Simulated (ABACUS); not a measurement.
# TiOs (Pm-3m) in ABACUS: equation of state, part 2 of 2

ABACUS 3.10.1. Earlier steps stand in the parts before.

### Step 3. Equation of state, PBE, 14.02 Å³/atom (volume scaled by 0.96)

Contents of INPUT:

```
INPUT_PARAMETERS
suffix              TiOs
calculation         scf
basis_type          pw
pseudo_dir          ./
symmetry            1
dft_functional      pbe
ecutwfc             84
pseudo_rcut         10
nspin               1
nbands              18
ks_solver           dav
smearing_method     fd
smearing_sigma      0.00367493
scf_thr             1e-08
scf_nmax            100
mixing_type         broyden
mixing_beta         0.7
cal_force           1
cal_stress          1
kpar                4
```

Contents of STRU:

```
ATOMIC_SPECIES
Os 190.2300 Os.upf
Ti 47.8670 Ti.upf

LATTICE_CONSTANT
1.8897261246

LATTICE_VECTORS
3.0383732756 0.0000000000 0.0000000000
0.0000000000 3.0383732756 0.0000000000
0.0000000000 0.0000000000 3.0383732756

ATOMIC_POSITIONS
Direct

Os
0.0
1
0.0000000000 0.0000000000 0.0000000000 1 1 1

Ti
0.0
1
0.5000000000 0.5000000000 0.5000000000 1 1 1
```

Contents of KPT:

```
K_POINTS
0
Gamma
9 9 9 0 0 0
```

Potentials or basis: PseudoDojo NC SR 0.4.1 PBE standard, plane waves.

Run with:

```console
$ OMP_NUM_THREADS=1 mpirun -np 4 abacus > log
```

Run time: 24 s. Hardware: 4 MPI ranks of Intel Xeon Platinum 8259CL at 2.50GHz (Skylake/Cascade Lake), shared host; peak memory 0.32 GiB.

The run converged. Its results:

| Quantity | Value |
| --- | --- |
| Free energy | -4369.9932 eV |
| Pressure | 15.1 GPa |
| Band gap on the k mesh | none (metal or under the smearing width) |

### Step 4. Equation of state, PBE, 14.32 Å³/atom (volume scaled by 0.98)

INPUT is that of step 3.

STRU: that of step 3 with these lines changed.

```diff
@@ -8,5 +8,5 @@
 LATTICE_VECTORS
-3.0383732756 0.0000000000 0.0000000000
-0.0000000000 3.0383732756 0.0000000000
-0.0000000000 0.0000000000 3.0383732756
+3.0593282362 0.0000000000 0.0000000000
+0.0000000000 3.0593282362 0.0000000000
+0.0000000000 0.0000000000 3.0593282362
```

KPT is that of step 3.

Run with:

```console
$ OMP_NUM_THREADS=1 mpirun -np 4 abacus > log
```

It took 24 s on 4 MPI ranks of Intel Xeon Platinum 8259CL at 2.50GHz (Skylake/Cascade Lake), shared host; peak memory 0.32 GiB.

The run converged. Its results:

```yaml
Free_energy: -4370.0373 eV
Pressure: 9.1 GPa
Band_gap_on_the_k_mesh: none (metal or under the smearing width)
```

### Step 5. Equation of state, PBE, 14.61 Å³/atom

INPUT is that of step 4.

STRU: that of step 4 with these lines changed.

```diff
@@ -8,5 +8,5 @@
 LATTICE_VECTORS
-3.0593282362 0.0000000000 0.0000000000
-0.0000000000 3.0593282362 0.0000000000
-0.0000000000 0.0000000000 3.0593282362
+3.0800000000 0.0000000000 0.0000000000
+0.0000000000 3.0800000000 0.0000000000
+0.0000000000 0.0000000000 3.0800000000
```

KPT is that of step 4.

Run with:

```console
$ OMP_NUM_THREADS=1 mpirun -np 4 abacus > log
```

Wall time 25 s (4 MPI ranks of Intel Xeon Platinum 8259CL at 2.50GHz (Skylake/Cascade Lake), shared host); peak memory 0.32 GiB.

It converged, with:

| Property | Result |
| --- | --- |
| Free energy | -4370.0603 eV |
| Pressure | 3.6 GPa |
| Band gap on the k mesh | none (metal or under the smearing width) |

### Step 6. Equation of state, PBE, 14.90 Å³/atom (volume scaled by 1.02)

INPUT is that of step 5.

STRU: that of step 5 with these lines changed.

```diff
@@ -8,5 +8,5 @@
 LATTICE_VECTORS
-3.0800000000 0.0000000000 0.0000000000
-0.0000000000 3.0800000000 0.0000000000
-0.0000000000 0.0000000000 3.0800000000
+3.1003979454 0.0000000000 0.0000000000
+0.0000000000 3.1003979454 0.0000000000
+0.0000000000 0.0000000000 3.1003979454
```

KPT is that of step 5.

Potentials or basis: PseudoDojo NC SR 0.4.1 PBE standard, plane waves.

Run with:

```console
$ OMP_NUM_THREADS=1 mpirun -np 4 abacus > log
```

It took 22 s on 4 MPI ranks of Intel Xeon Platinum 8259CL at 2.50GHz (Skylake/Cascade Lake), shared host; peak memory 0.36 GiB.

It converged, with:

```yaml
Free_energy: -4370.0644 eV
Pressure: -1.3 GPa
Band_gap_on_the_k_mesh: none (metal or under the smearing width)
```

### Step 7. Equation of state, PBE, 15.19 Å³/atom (volume scaled by 1.04)

INPUT is that of step 6.

STRU: that of step 6 with these lines changed.

```diff
@@ -8,5 +8,5 @@
 LATTICE_VECTORS
-3.1003979454 0.0000000000 0.0000000000
-0.0000000000 3.1003979454 0.0000000000
-0.0000000000 0.0000000000 3.1003979454
+3.1205309638 0.0000000000 0.0000000000
+0.0000000000 3.1205309638 0.0000000000
+0.0000000000 0.0000000000 3.1205309638
```

KPT is that of step 6.

Run with:

```console
$ OMP_NUM_THREADS=1 mpirun -np 4 abacus > log
```

Run time: 25 s. Hardware: 4 MPI ranks of Intel Xeon Platinum 8259CL at 2.50GHz (Skylake/Cascade Lake), shared host; peak memory 0.36 GiB.

Results (log left out):

```yaml
Free_energy: -4370.0515 eV
Pressure: -5.8 GPa
Band_gap_on_the_k_mesh: none (metal or under the smearing width)
```

### Step 8. Equation of state, PBE, 15.49 Å³/atom (volume scaled by 1.06)

INPUT is that of step 7.

STRU: that of step 7 with these lines changed.

```diff
@@ -8,5 +8,5 @@
 LATTICE_VECTORS
-3.1205309638 0.0000000000 0.0000000000
-0.0000000000 3.1205309638 0.0000000000
-0.0000000000 0.0000000000 3.1205309638
+3.1404074931 0.0000000000 0.0000000000
+0.0000000000 3.1404074931 0.0000000000
+0.0000000000 0.0000000000 3.1404074931
```

KPT is that of step 7.

Run with:

```console
$ OMP_NUM_THREADS=1 mpirun -np 4 abacus > log
```

Run time: 30 s. Hardware: 4 MPI ranks of Intel Xeon Platinum 8259CL at 2.50GHz (Skylake/Cascade Lake), shared host; peak memory 0.36 GiB.

The run converged. Its results:

- Free energy: -4370.0231 eV
- Pressure: -9.8 GPa
- Band gap on the k mesh: none (metal or under the smearing width)

### Step 9. Equation of state, PBE

Potentials or basis: PseudoDojo NC SR 0.4.1 PBE standard, plane waves.

No new run: the results of the series are fitted here.

What came out:

```
Equilibrium volume                      : 14.82 Å³/atom
Bulk modulus                            : 244 GPa
Pressure derivative of the bulk modulus : 4.3
```

Energy against volume, from the lowest point:
```
volume (Å³/atom)  energy (meV/atom)
          13.733              69.33
          14.025              35.61
          14.317              13.58
          14.609               2.06
          14.901               0.00
          15.193               6.47
          15.486              20.65
```

The run has no spin-orbit coupling, so splittings on Os are missing. PBE usually gives volumes a little too large and moduli too small.
